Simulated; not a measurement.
InSb under strains and displacements

These are results of DFT PBEsol, scalar-relativistic, plane waves, PAW, not measurements.

Cutoff 420 eV; k points 10×10×10 on the computed 2-atom cell (Γ-centred); Gaussian smearing, width 0.10 eV; no spin polarisation.

Reference cell:

```
CELL_PARAMETERS angstrom
0.00000 3.23910 3.23910
3.23910 0.00000 3.23910
3.23910 3.23910 0.00000
ATOMIC_POSITIONS crystal
In 0.00000 0.00000 0.00000
Sb 0.75000 0.75000 0.75000
```

Each variant moves atoms of this cell by the vectors given, if any (Å), and then applies a symmetric strain (tensor components, Cartesian axes). The reference cell isn't relaxed at this level. Energies are per atom at zero smearing, counted from the lowest variant. Pressure is positive in compression.

1. strain (xx yy zz yz xz xy, %) 0.72 0.63 1.42 -0.14 -0.03 0.11; moves: In1 (0.017, -0.098, -0.013); Sb2 (-0.017, 0.098, 0.013)
2. strain (xx yy zz yz xz xy, %) -2.86 -2.54 -2.86 0.03 0.50 -0.15; moves: In1 (-0.020, 0.004, 0.056); Sb2 (0.020, -0.004, -0.056)
3. strain (xx yy zz yz xz xy, %) 2.79 2.00 3.89 -0.07 0.59 -0.05; moves: In1 (0.006, -0.080, -0.127); Sb2 (-0.006, 0.080, 0.127)

```
result  ΔE (meV/atom) P (GPa) largest force (eV/Å) gap on mesh (eV)
     A            0.0     0.23                  1.22                 0
     B           80.7    -1.28                  1.70                 0
     C           19.5     5.89                  1.03              0.02
```

**Question.** Which variant gave which result?

**Answer.** A is 1, B is 3, C is 2. The pressure falls as the cell grows: from the smallest volume to the largest the variants are 2, 1, 3.

Spin-orbit coupling is left out, which matters for the bands of heavy elements.

Cost: 3 timed runs behind this (PBEsol single point; inputs of 2 atoms) took 30 to 48 s of wall time each, on one thread (processor not recorded). Launch command: `dft run input.yaml --threads 1 --pin off --max-ram 1331MiB --backend cpu --events-out ev --progress --plain --runs-dir out`. The program was a development build.
